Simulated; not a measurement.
CO in its lowest state found on the top face of a (001) slab of Ru (P6_3/mmc (No. 194)), 5 planes, outer planes Ru (top) and Ru (bottom); 1 a cell of 6.26 Å², its atoms last:

```yaml
crystal:
  lattice:
    - [2.68952, 0.00000, 0.00000]
    - [-1.34476, 2.32920, 0.00000]
    - [0.00000, 0.00000, 28.65384]
  atoms:
    - { symbol: Ru, position: [0.66667, 0.33333, 0.29664] }
    - { symbol: Ru, position: [0.33333, 0.66667, 0.37084] }
    - { symbol: Ru, position: [0.66661, 0.33339, 0.44479] }
    - { symbol: Ru, position: [0.33334, 0.66666, 0.51811] }
    - { symbol: Ru, position: [0.65566, 0.34434, 0.59448] }
    - { symbol: C, position: [0.02179, 0.97821, 0.64663] }
    - { symbol: O, position: [0.01235, 0.98765, 0.68741] }
```

Theory: DFT PBEsol, scalar-relativistic, plane waves, PAW. Cutoff 420 eV; k points 12×12×1 on the computed 7-atom cell (Γ-centred); Gaussian smearing, width 0.10 eV; no spin polarisation. A dipole correction removes the field between periodic images along c.

The clean top face has a work function of 5.13 eV. Adsorption changes the slab's dipole along +c by Δp = -0.0832 e·Å a cell (-0.40 D an adsorbate).

Q: What change of work function does the Helmholtz equation give?

A: A sheet of dipoles makes a step in an electron's potential energy of −e·Δp/(ε0·A), and e/ε0 = 180.95 eV·Å for Δp in e·Å: −180.95 × (-0.0832)/6.26 = +2.40 eV. This is the change of φ(top) − φ(bottom). If the bottom face is unmoved, φ(top) becomes 7.53 eV.

Q: How does that compare with the calculation?

A: φ(top) changes by +2.46 eV and φ(bottom) by +0.05 eV, so their difference changes by +2.41 eV. The slab is thin enough for the adsorbate to shift the Fermi level against the bottom face too.

Q: What does the sign say about the electrons?

A: The change of dipole points into the surface (negative end outward), so the work function rises. The molecule's own dipole can set this sign. Δp also holds the adsorbate's own dipole and the moves of the surface atoms, so it isn't a charge transfer alone.

Wall-clock times, where recorded: PBEsol cell relaxation (2 atoms), 26 s on 2 threads; PBEsol relaxation (5 runs, 2 to 7 atoms), 23 s to 4.9 min each on 1 to 2 threads. They ran on Arm Neoverse N1 or Arm Neoverse V2 (where recorded). Launch command of the longest: `dft run input.yaml --threads 2 --pin off --max-ram 5120MiB --backend cpu --events-out ev --progress --plain --runs-dir out`. Each time covers all that its run computed. Some hosts were shared with other jobs. The program was a development build.
